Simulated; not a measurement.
Here is a calculation.

The input input.yaml:

```yaml
crystal:
  lattice:
    - [2.4377, -1.40705, 0.0]
    - [2.4377, 1.40705, 0.0]
    - [-1.6073222799, 0.0, 4.5253057372]
  atoms:
    - { symbol: Ni, position: [0.0, 0.0, 0.0], spin: 0.78 }
    - { symbol: O, position: [0.262, 0.262, 0.769] }
    - { symbol: O, position: [0.738, 0.738, 0.231] }
hamiltonian:
  xc: pbesol
  pseudopotentials: { kind: paw }
magnetization:
  spin_polarized: true
kpoints:
  mp_grid: { grid: [11, 11, 6] }
scf:
  occupations: { method: fermi_dirac, width: 0.05 }
output:
  forces: true
  stress: true
  eigenvalues: true
```

Potentials or basis: built-in PAW.

Run with:

```sh
$ dft run input.yaml --threads 2 --pin off --max-ram 5632MiB --backend cpu --events-out ev --progress --plain --runs-dir out
```

Q: What does it give for the band gap on the k mesh?

A: 0.67 eV, indirect (least direct gap 0.82 eV).

Q: Estimate the largest force.

A: 2.117 eV/Å.

Q: Estimate the pressure.

A: -17.4 GPa.

Stress tensor (GPa, compression positive):
```
-16.13   0.00   2.15
  0.00 -15.07   0.00
  2.15   0.00 -20.90
```

Caveat: odd divisions of the mesh miss points on the zone boundary, where band edges often lie, so the gap on the mesh can be too wide; the pressure holds a Pulay correction of +0.9 GPa for the finite cutoff; the PAW data sets come from PBE, with cores solved anew for the run's functional, which leaves a small shift of forces and pressure; forces of over 1 eV/Å show positions far from the minimum, so gaps and moduli don't describe the material at rest; the starting moments weren't kept. As with any semilocal functional, this PBEsol gap is likely too small.

Cost: the PBEsol single point behind this (3 atoms in its input) took 22 s of wall time on 2 threads of AMD EPYC (Zen 3), with a peak memory of 0.5 GiB. The host was shared, so the time is rough. The program was a development build.
